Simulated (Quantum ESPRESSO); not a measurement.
A calculation with Quantum ESPRESSO 7.5 of TaRu (ASE script, Cartesian positions):

The input run.py:

```python
import numpy as np
from ase.calculators.espresso import Espresso, EspressoProfile
from ase.io import read

atoms = read('TaRu.xyz')

input_data = {
    'control': {'calculation': 'scf', 'prefix': 'pwscf', 'outdir': './tmp', 'tprnfor': True, 'tstress': True, 'disk_io': 'nowf'},
    'system': {'ecutwfc': 56.0, 'ecutrho': 448.0, 'nbnd': 22, 'occupations': 'smearing', 'smearing': 'fd', 'degauss': 0.00367493},
    'electrons': {'conv_thr': 4e-10, 'electron_maxstep': 120, 'mixing_beta': 0.5},
}
pseudopotentials = {'Ru': 'ru_pbesol_v1.2.uspp.F.UPF', 'Ta': 'ta_pbesol_v1.uspp.F.UPF'}
profile = EspressoProfile(command='mpirun -n 2 pw.x -nk 2', pseudo_dir='pseudo')
dft = Espresso(profile=profile, input_data=input_data, pseudopotentials=pseudopotentials, kpts=(10, 10, 7), koffset=(0, 0, 0))
atoms.calc = dft

print(f'energy {atoms.get_potential_energy():.8f} eV')
print('forces (eV/A)')
print(np.round(atoms.get_forces(), 6))
print('stress (eV/A^3, Voigt)')
print(np.round(atoms.get_stress(), 8))
print(f'Fermi level {dft.get_fermi_level():.4f} eV')
```

The input TaRu.xyz:

```xyz
2
Lattice="1.6541220000 -2.3416130000 0.0000000000 1.6541220000 2.3416130000 0.0000000000 0.0000000000 0.0000000000 4.1624230000" Properties=species:S:1:pos:R:3 pbc="T T T"
Ta     1.6541220000      0.0000000000      2.0812115000
Ru     0.0000000000      0.0000000000      0.0000000000
```

Potentials or basis: GBRV 1.5 PBEsol.

Launch:

```bash
$ OMP_NUM_THREADS=1 python run.py
```

The cell comes from a database or a generator and needn't be the stable form of this composition.

**Question.** Write the same calculation in another form: native input, structure typed inline.

**Answer.** As run:

pw.in

```
&CONTROL
  calculation = 'scf'
  prefix = 'pwscf'
  outdir = './tmp'
  pseudo_dir = './pseudo'
  tprnfor = .true.
  tstress = .true.
  disk_io = 'low'
/
&SYSTEM
  ibrav = 0
  celldm(1) = 8
  nat = 2
  ntyp = 2
  ecutwfc = 56
  ecutrho = 448
  nbnd = 22
  occupations = 'smearing'
  smearing = 'fd'
  degauss = 0.00367493
/
&ELECTRONS
  conv_thr = 4d-10
  electron_maxstep = 120
  mixing_beta = 0.5
/
ATOMIC_SPECIES
Ta   180.9479 ta_pbesol_v1.uspp.F.UPF
Ru   101.0700 ru_pbesol_v1.2.uspp.F.UPF
CELL_PARAMETERS alat
  0.3907296945898  -0.5531259074829   0.0000000000000
  0.3907296945898   0.5531259074829   0.0000000000000
  0.0000000000000   0.0000000000000   0.9832299356054
ATOMIC_POSITIONS crystal
Ta     0.5000000000    0.5000000000    0.5000000000
Ru     0.0000000000    0.0000000000    0.0000000000
K_POINTS automatic
10 10 7 0 0 0
```

Contents of pp_density.in:

```
&INPUTPP
  prefix = 'pwscf'
  outdir = './tmp'
  filplot = 'density.dat'
  plot_num = 0
/
&PLOT
  nfile = 1
  filepp(1) = 'density.dat'
  iflag = 3
  output_format = 6
  fileout = 'density.cube'
/
```

Contents of pp_potential.in:

```
&INPUTPP
  prefix = 'pwscf'
  outdir = './tmp'
  filplot = 'potential.dat'
  plot_num = 11
/
&PLOT
  nfile = 1
  filepp(1) = 'potential.dat'
  iflag = 3
  output_format = 6
  fileout = 'potential.cube'
/
```

Potentials or basis: GBRV 1.5 PBEsol.

Launch:

```sh
$ OMP_NUM_THREADS=1 mpirun -n 2 pw.x -nk 2 -in pw.in > pw.out
$ OMP_NUM_THREADS=1 mpirun -n 1 pp.x -in pp_density.in > pp_density.out
$ OMP_NUM_THREADS=1 mpirun -n 1 pp.x -in pp_potential.in > pp_potential.out
```

Both were run:

|  | ASE script, Cartesian positions | native input, structure typed inline |
| --- | --- | --- |
| Pressure | -9.0 GPa | -9.0 GPa |
| Band gap on the k mesh | none (metal or under the smearing width) | none (metal or under the smearing width) |

Keys that steer only the numerical path or the files written may differ.

Cost: of two timed runs behind this (PBEsol single point; inputs of 2 atoms), the shorter took 26 s of wall time and the longer 28 s, on 2 MPI ranks of Arm Neoverse V2. The hosts were shared, so the times are rough.
